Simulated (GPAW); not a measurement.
AlGaN2 in GPAW: convergence with basis set

AlGaN2:

```
Ga Al N
1.0
     3.14088    0.00000    0.00000
     0.00000    3.14088    0.00000
     0.00000    0.00000    4.42384
Ga Al N
1 1 2
Cartesian
  0.0000 0.0000 0.0000
  1.5704 1.5704 2.2119
  0.0000 1.5704 1.1579
  1.5704 0.0000 3.2660
```

The cell comes from a database or a generator and needn't be the stable form of this composition.

```yaml
Program: GPAW 26.7.0
Task: convergence study
Functional: PBE
Potentials_or_basis: GPAW PAW data sets (gpaw-data 1.2.1)
Basis: lcao:sz(dzp)
Grid_spacing: 0.16 Å
k_mesh: 7 × 7 × 5
Occupations: fermi-dirac, width 0.05 eV
Spin: no spin polarisation
```

These are the settings of the first run; the series varies basis set, with any setting tied to it.

Hardware: 1 thread of Arm Neoverse V1 (shared host).

```tsv
basis set	energy less the tightest run, at zero smearing (meV/atom)	largest force (eV/Å)	gap on the mesh (eV)	SCF cycles	CPU time (s)	peak memory (GiB)
lcao:sz(dzp)	649.42	0.264	2.901	9	81	0.2
lcao:szp(dzp)	348.57	0.644	3.250	10	360	0.24
lcao:dz(dzp)	451.36	0.450	2.797	9	120	0.21
lcao:dzp	270.29	0.630	2.919	10	430	0.27
fd	-12.26	0.438	2.922	13	56	0.32
pw	0.00	0.459	2.917	10	22	0.18
```

Against the tightest run, the gap on the mesh stays within 0.01 eV from lcao:dzp on. Not settled before the last step: the energy (to 1 meV/atom), the largest force (to 0.005 eV/Å). The tightest run that finished is the yardstick and may itself not be fully converged.
